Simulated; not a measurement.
**Calculated with an electronic-structure code: SbPd, vacancy hop by nudged elastic band**

Run with:

```bash
dft run input.yaml --threads 4 --pin off --max-ram 8192MiB --backend cpu --events-out ev --progress --plain --runs-dir out
```

input.yaml:

```yaml
crystal:
  lattice:
    - [4.0420108, 7.00096807, 0.0]
    - [-4.0420108, 7.00096807, 0.0]
    - [0.0, 0.0, 5.543616]
  atoms:
    - { symbol: Pd, position: [-0.0011083, 0.00484887, 0.00131075] }
    - { symbol: Pd, position: [0.00253948, -0.00264955, 0.49968322] }
    - { symbol: Sb, position: [0.1652025, 0.16706987, 0.24966182] }
    - { symbol: Sb, position: [0.33585025, 0.32816891, 0.7541025] }
    - { symbol: Pd, position: [-0.00146232, 0.50063209, -0.00597684] }
    - { symbol: Pd, position: [-0.00065905, 0.50056928, 0.50419302] }
    - { symbol: Sb, position: [0.16559391, 0.66563092, 0.2525976] }
    - { symbol: Sb, position: [0.33549261, 0.83315417, 0.75575303] }
    - { symbol: Pd, position: [0.49662418, 0.00317154, 7.982e-05] }
    - { symbol: Pd, position: [0.50386849, 0.00089587, 0.50392727] }
    - { symbol: Sb, position: [0.83106166, 0.33593089, 0.74709703] }
    - { symbol: Pd, position: [0.496226, 0.50040012, -0.00305034] }
    - { symbol: Pd, position: [0.49699669, 0.50498791, 0.49747482] }
    - { symbol: Sb, position: [0.66435168, 0.66628893, 0.24469845] }
    - { symbol: Sb, position: [0.8306326, 0.83495298, 0.75011797] }
kpoints:
  mp_grid: { grid: [2, 2, 3] }
magnetization:
  spin_polarized: false
scf:
  occupations: { method: gaussian, width: 0.1 }
hamiltonian:
  pseudopotentials: { kind: paw }
  xc: pbe
basis:
  ecutwfc: 420
neb:
  images: 5
  relax_end_points: true
  climbing: true
  f_tol: 0.05
  max_iterations: 40
  order_check: false
  final_atoms:
    - { symbol: Pd, position: [-0.0011083, 0.00484887, 0.00131075] }
    - { symbol: Pd, position: [0.00253948, -0.00264955, 0.49968322] }
    - { symbol: Sb, position: [0.1652025, 0.16706987, 0.24966182] }
    - { symbol: Sb, position: [0.33585025, 0.32816891, 0.7541025] }
    - { symbol: Pd, position: [-0.00146232, 0.50063209, -0.00597684] }
    - { symbol: Pd, position: [-0.00065905, 0.50056928, 0.50419302] }
    - { symbol: Sb, position: [-0.33251572, 1.16734844, 0.25269131] }
    - { symbol: Sb, position: [0.33549261, 0.83315417, 0.75575303] }
    - { symbol: Pd, position: [0.49662418, 0.00317154, 7.982e-05] }
    - { symbol: Pd, position: [0.50386849, 0.00089587, 0.50392727] }
    - { symbol: Sb, position: [0.83106166, 0.33593089, 0.74709703] }
    - { symbol: Pd, position: [0.496226, 0.50040012, -0.00305034] }
    - { symbol: Pd, position: [0.49699669, 0.50498791, 0.49747482] }
    - { symbol: Sb, position: [0.66435168, 0.66628893, 0.24469845] }
    - { symbol: Sb, position: [0.8306326, 0.83495298, 0.75011797] }
```

Origin of the cell: a database entry, scaled a little.

The cell is 2×2×1 cells of SbPd with one Sb taken out; atom 7 (Sb) hops into the empty site, 4.04 Å away before the end points are relaxed. All atoms were shaken by about 0.02 Å first.

Output (shortened):

```
Warning: neb: disabling space-group detection — the band's intermediate images generally break the endpoint symmetry, so no spatial operation reduces the k-mesh or symmetrises the density, ex […]
Pseudopotentials: kind: paw
Pseudopotential: Pd, paw, valence charge 18, recommended cutoff 420 eV (normal), Pd.paw
Pseudopotential: Sb, paw, valence charge 15, recommended cutoff 420 eV (normal), Sb.paw
Functional definition: PBE
  exchange = pbe_x(kappa = kappa, mu = beta*pi^2/3)
  correlation = pbe_c(beta = beta)
parallel-image band execution: 4 concurrent image workers
NEB image 0
Crystal: 15 atoms, lattice volume = 313.746 Å³
Basis set: ecut = 420 eV, 6157 PW (Γ), exchange–correlation on 120×120×80 points (8 copies of the dense FFT grid, shifted against one another)
Bands: 150, of which v1, the nominal top of the filled ones, is band 125 counted from 1 (124 counted from 0)
[… 6 lines left out …]
Initial density: superposition of atomic densities (neutral atoms: chi_scale 0, normalization atom), corrected by the library's trained network
Functional: x = pbe(κ = 0.804, μ = 0.219515), c = pbe(β = 0.066725)
SCF iter   1: F=—  HF=-101179.290558 eV  Δρ=3.46e-3  dr2=3.74e-2  defer=54
SCF iter   2: F=—  HF=-101179.292856 eV  Δρ=2.12e-3  dr2=2.08e-2  defer=66
SCF iter   3: F=—  HF=-101179.288787 eV  Δρ=7.59e-4  dr2=3.75e-3  defer=66
[… 2 lines left out …]
SCF iter   6: F=—  HF=-101179.288248 eV  Δρ=1.89e-5  dr2=1.59e-6  defer=66
SCF iter   7: F=—  HF=-101179.288248 eV  Δρ=6.97e-6  dr2=1.98e-7  defer=66
SCF iter   8: F=-101179.288248 eV  HF=-101179.288248 eV  Δρ=2.15e-6  dr2=2.12e-8
NEB iter   1: max|band force component| = 4.985e1 eV/Å  barrier→ = 19.2242 eV  barrier← = 19.2268 eV  Δτ_max = 0.2000 Å  (62 SCF iters)
NEB iter   2: max|band force component| = 1.694e1 eV/Å  barrier→ = 6.9948 eV  barrier← = 6.9973 eV  Δτ_max = 0.1437 Å  (44 SCF iters)
NEB iter   3: max|band force component| = 1.025e1 eV/Å  barrier→ = 4.5417 eV  barrier← = 4.5443 eV  Δτ_max = 0.1904 Å  (41 SCF iters)
NEB iter   4: max|band force component| = 3.938e0 eV/Å  barrier→ = 2.8513 eV  barrier← = 2.8539 eV  Δτ_max = 0.1938 Å  (42 SCF iters)
NEB iter   5: max|band force component| = 1.770e0 eV/Å  barrier→ = 2.3418 eV  barrier← = 2.3444 eV  Δτ_max = 0.1908 Å  (44 SCF iters)
NEB iter   6: max|band force component| = 7.218e-1 eV/Å  barrier→ = 2.0855 eV  barrier← = 2.0881 eV  Δτ_max = 0.1947 Å  (45 SCF iters)
NEB iter   7: max|band force component| = 5.952e-1 eV/Å  barrier→ = 1.9826 eV  barrier← = 1.9852 eV  Δτ_max = 0.1745 Å  (42 SCF iters)
NEB iter   8: max|band force component| = 4.923e-1 eV/Å  barrier→ = 1.9606 eV  barrier← = 1.9632 eV  CI = image 3  Δτ_max = 0.1193 Å  (41 SCF iters)
NEB iter   9: max|band force component| = 2.928e-1 eV/Å  barrier→ = 1.9104 eV  barrier← = 1.9130 eV  CI = image 3  Δτ_max = 0.1918 Å  (40 SCF iters)
NEB iter  10: max|band force component| = 2.745e-1 eV/Å  barrier→ = 1.8930 eV  barrier← = 1.8956 eV  CI = image 3  Δτ_max = 0.1331 Å  (37 SCF iters)
NEB iter  11: max|band force component| = 6.335e-2 eV/Å  barrier→ = 1.8854 eV  barrier← = 1.8880 eV  CI = image 3  Δτ_max = 0.0307 Å  (37 SCF iters)
NEB iter  12: max|band force component| = 4.510e-2 eV/Å  barrier→ = 1.8818 eV  barrier← = 1.8844 eV  CI = image 3  Δτ_max = 0.0396 Å  (33 SCF iters)
NEB iter  13: max|band force component| = 5.793e-2 eV/Å  barrier→ = 1.8795 eV  barrier← = 1.8821 eV  CI = image 3  Δτ_max = 0.0403 Å  (7 SCF iters)
NEB iter  14: max|band force component| = 2.680e-2 eV/Å  barrier→ = 1.8788 eV  barrier← = 1.8814 eV  CI = image 3  Δτ_max = 0.0000 Å  (32 SCF iters)
--- NEB band (7 images, 14 band iterations, 547 SCF iterations, 85 more in tests of the images' electronic states and relaxations of end points) ---
  forward barrier  = 1.878843 eV
  backward barrier = 1.881430 eV
  lagrangian_above_aufbau_ev (what the smearing adds, to first order; not taken off the barriers): saddle image -0.002045 eV, end points -0.031120 and -0.031196 eV
  climbing image's point = of an order that was not read
  energies are F+E_penalty+E_count in eV, relative to image 0
  image     s (Å)  Δ vs image 0  max|band force component| (eV/Å)
      0    0.0000      0.000000                                 —
      1    1.1498      0.126933                          2.093e-2
      2    2.2994      1.236920                          1.942e-2
  *   3    3.4491      1.878843                          2.491e-2
      4    4.5278      1.319407                          2.387e-2
      5    5.6067      0.201882                          2.680e-2
      6    6.6857     -0.002587                                 —
```

The converged band:

| image | path over all atoms (Å) | ΔF (eV) | Sb x | y | z (Å) |
| --- | --- | --- | --- | --- | --- |
| 0 | 0.00 | 0.000 | -2.03 | 5.84 | 1.39 |
| 1 | 1.15 | 0.127 | -2.19 | 5.74 | 1.07 |
| 2 | 2.30 | 1.237 | -3.03 | 5.52 | 1.13 |
| 3 | 3.45 | 1.879 | -4.05 | 5.33 | 1.39 |
| 4 | 4.53 | 1.319 | -4.99 | 5.49 | 1.66 |
| 5 | 5.61 | 0.202 | -5.84 | 5.72 | 1.71 |
| 6 | 6.69 | -0.003 | -6.07 | 5.84 | 1.42 |

Relaxed start, forces in eV/Å:

```xyz
15
Lattice="4.042 7.001 0.000 -4.042 7.001 0.000 0.000 0.000 5.544" Properties=species:S:1:pos:R:3:forces:R:3 pbc="T T T" image=0
Pd   -0.029   -0.013    0.010   -0.001   -0.001    0.000
Pd   -0.025   -0.012    2.765    0.000    0.001    0.000
Sb   -0.003    2.331    1.386   -0.001    0.000    0.000
Sb    0.040    4.693    4.156    0.000   -0.001    0.001
Pd   -2.026    3.500   -0.017    0.000    0.000    0.000
Pd   -2.028    3.500    2.788    0.000    0.001    0.000
Sb   -2.027    5.836    1.386    0.000    0.000   -0.001
Sb   -2.027    8.167    4.162    0.000    0.000    0.000
Pd    2.014    3.527    0.010    0.000    0.000   -0.001
Pd    2.016    3.522    2.765   -0.001    0.000    0.000
Sb    2.015    8.114    4.157    0.000   -0.001    0.001
Pd    0.016    6.987    0.009    0.001   -0.001    0.000
Pd    0.013    6.990    2.764   -0.001    0.001    0.001
Sb   -0.009    9.333    1.385    0.000    0.000    0.000
Sb   -0.052   11.694    4.158    0.000    0.000    0.000
```

Highest image (3), forces in eV/Å:

```xyz
15
Lattice="4.042 7.001 0.000 -4.042 7.001 0.000 0.000 0.000 5.544" Properties=species:S:1:pos:R:3:forces:R:3 pbc="T T T" image=3
Pd   -0.434    0.450   -0.031    0.002    0.018    0.010
Pd    0.420    0.461    2.797    0.004   -0.001    0.003
Sb   -0.007    2.685    1.384    0.006   -0.005   -0.007
Sb   -0.003    4.637    4.155    0.001    0.011    0.005
Pd   -2.092    3.108   -0.217    0.005    0.000   -0.007
Pd   -2.034    3.928    2.547   -0.007   -0.006   -0.004
Sb   -4.047    5.329    1.391   -0.002   -0.011    0.000
Sb   -1.923    8.052    4.767   -0.003    0.002    0.002
Pd    2.021    3.932    0.230   -0.001   -0.008    0.005
Pd    2.079    3.102    2.992   -0.006    0.006    0.002
Sb    1.910    8.059    3.549   -0.001   -0.009    0.006
Pd    0.564    6.850   -0.008   -0.004    0.001    0.001
Pd   -0.576    6.853    2.781    0.006   -0.006   -0.004
Sb   -0.006    9.089    1.386   -0.005    0.025   -0.004
Sb   -0.008   11.645    4.162    0.005   -0.016   -0.007
```

Relaxed end, forces in eV/Å:

```xyz
15
Lattice="4.042 7.001 0.000 -4.042 7.001 0.000 0.000 0.000 5.544" Properties=species:S:1:pos:R:3:forces:R:3 pbc="T T T" image=6
Pd   -0.073    0.040   -0.019    0.000    0.000    0.000
Pd    0.099   -0.060    2.736   -0.002    0.001   -0.002
Sb   -0.006    2.335    1.422   -0.001   -0.002    0.000
Sb   -0.056    4.697    4.206    0.001    0.001    0.000
Pd   -2.027    3.424   -0.018    0.000   -0.002   -0.003
Pd   -2.027    3.623    2.736    0.000   -0.001    0.002
Sb   -6.069    5.835    1.422    0.000    0.001    0.000
Sb   -2.027    8.111    4.206    0.000    0.001    0.000
Pd    2.015    3.501    0.011    0.000    0.001    0.009
Pd    2.015    3.502    2.820    0.000   -0.001   -0.007
Sb    2.015    8.169    4.017    0.000    0.001    0.001
Pd    0.061    7.041   -0.018    0.000   -0.001    0.000
Pd   -0.111    6.941    2.736    0.002    0.000   -0.001
Sb   -0.006    9.336    1.422    0.002   -0.001    0.000
Sb    0.044   11.698    4.206   -0.001    0.001    0.000
```

Barrier of this path: 1.88 eV forwards, 1.88 eV backwards, after 14 band iterations.

Caveats: no moments, though an odd count or open d shells may carry them; no spin-orbit coupling, though heavy elements are present; the k mesh is coarse if the cell is a metal; a small cell with a neutral vacancy and no spin, whose shape can make like sites unlike; the cell is held at a rescaled volume, and strain moves barriers; the hop was drawn among near neighbours and need not be the easiest path; few images and a loose tolerance, and neither the top nor the ends were tested for their order.

The run took 16 min on 4 threads of Arm Neoverse V2 (shared host), peak memory 2.9 GiB, from the program's own first density.
